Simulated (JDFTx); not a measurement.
# TiSe2 under changes of volume

One of the cells (21.671 Å³/atom); the others are scaled copies at fixed shape and fractional positions:

```
Se Ti
1.0
     3.53600    0.00000    0.00000
    -1.76800    3.06227    0.00000
     0.00000    0.00000    6.00400
Se Ti
2 1
Cartesian
  1.7680 1.0208 4.4718
  0.0000 2.0415 1.5322
  0.0000 0.0000 0.0000
```

- Program: JDFTx 1.7.0 (patched build)
- Functional: PBEsol
- Potentials or basis: PseudoDojo-SR-PBEsol-0.4.1-standard with smoothed tails
- Cutoff: 1170 eV
- Density cutoff: 9361 eV
- k mesh: 9 × 9 × 5
- Occupations: fermi-dirac, width 0.05 eV
- Spin: no spin polarisation

```tsv
volume (Å³/atom)	energy over the lowest point (meV/atom)	pressure (GPa)	largest force (eV/Å)
20.371	6.40	3.2	0.561
20.804	0.57	1.1	0.325
21.237	0.00	-0.7	0.107
21.671	4.16	-2.3	0.097
22.104	?	?	?
22.538	24.80	-5.2	0.464
22.971	40.46	-6.4	0.629
```

Problem. What does the run at 22.104 Å³/atom give?

Solution. Energy over the lowest point 12.57 meV/atom; pressure -3.8 GPa; largest force 0.288 eV/Å.

Worked out: A Birch-Murnaghan fit of order 3 (a polynomial in V^(-2/3)) to the other rows has its minimum at 21.07 Å³/atom with B0 = V·E''(V) = 88 GPa and B' = 4.2 at fixed shape and positions, which overstates the stiffness. It gives 12.56 meV/atom at 22.104 Å³/atom, against the run's 12.57, and -dE/dV = -3.8 GPa, against -3.8.

Energies are extrapolated to zero smearing.

Caveats: this functional lacks dispersion, which binds the layers, so the pressure and a relaxed spacing across them are unreliable.

Run times: 7 timed runs behind this (PBEsol equation of state; inputs of 3 atoms) took 5.8 to 8.8 min of wall time each (median 6.1 min), on one thread of Arm Neoverse V2. Launch command: `jdftx -c 1 -i TiSe2.in -o TiSe2.out`. The hosts were shared, so the times are rough.
